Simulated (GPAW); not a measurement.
Here is a GPAW 26.7.0 calculation.

run.py

```python
from ase import Atoms
from ase.filters import FrechetCellFilter
from ase.io import write
from ase.optimize import BFGS
from gpaw import GPAW, PW, setup_paths

setup_paths.insert(0, '.')

atoms = Atoms(['Co', 'Co', 'Co', 'Al'],
              cell=[[3.574948, 0.0, 0.0],
                    [0.0, 3.574948, 0.0],
                    [0.0, 0.0, 3.574948]],
              scaled_positions=[[0.0, 0.5, 0.5],
                                [0.5, 0.0, 0.5],
                                [0.5, 0.5, 0.0],
                                [0.0, 0.0, 0.0]],
              pbc=True)
atoms.set_initial_magnetic_moments([2.0, 2.0, 2.0, 0.0])

calc = GPAW(mode=PW(600),
            xc='PBEsol',
            kpts={'size': (6, 6, 6), 'gamma': True},
            occupations={'name': 'fermi-dirac', 'width': 0.05},
            nbands=32,
            convergence={'density': 1e-05, 'forces': 0.0001},
            maxiter=150,
            txt='gpaw.txt')
atoms.calc = calc
opt = BFGS(FrechetCellFilter(atoms), trajectory='relax.traj', logfile='-')
done = opt.run(fmax=0.02, steps=60)
calc.write('gs.gpw')
write('result.traj', atoms)
print('Converged:', done)
print('Cell:', atoms.cell.cellpar().round(4))
print('Volume:', round(atoms.get_volume(), 4))
print(atoms.get_scaled_positions().round(5))
```

Potentials or basis: PAW data sets generated in the run's folder for this functional, pw.

Launch:

```console
$ gpaw-setup -f PBEsol Al Co
$ OMP_NUM_THREADS=1 python run.py
```

Problem. Predict the band gap on the k mesh.

Solution. None (metal or under the smearing width).

Problem. Estimate the relaxed cell.

Solution. a = 3.531 Å, b = 3.531 Å, c = 3.531 Å, α = 90.00°, β = 90.00°, γ = 90.00°.

Problem. Predict the net moment.

Solution. 3.73 μB per cell.

Problem. Estimate the site moments.

Solution. Co +1.28; Al -0.05 μB.

Step by step:
```
step  energy change (eV)  largest force (eV/Å)  pressure (GPa)  volume (Å³)
   1              0.0000                0.0000           -7.16        45.69
   2             -0.0086                0.0000           -6.19        45.44
   3             -0.0267                0.0000            0.40        43.95
   4             -0.0277                0.0000            0.00        44.04
```

Caveat: each step starts from the last one's moments, so a moment once lost doesn't come back; the real-space grid changes only in steps as the cell moves.

Run time: the PBEsol cell relaxation behind this (4 atoms in its input) took 2.8 min of wall time on one thread of Arm Neoverse V1. The host was shared with other jobs.
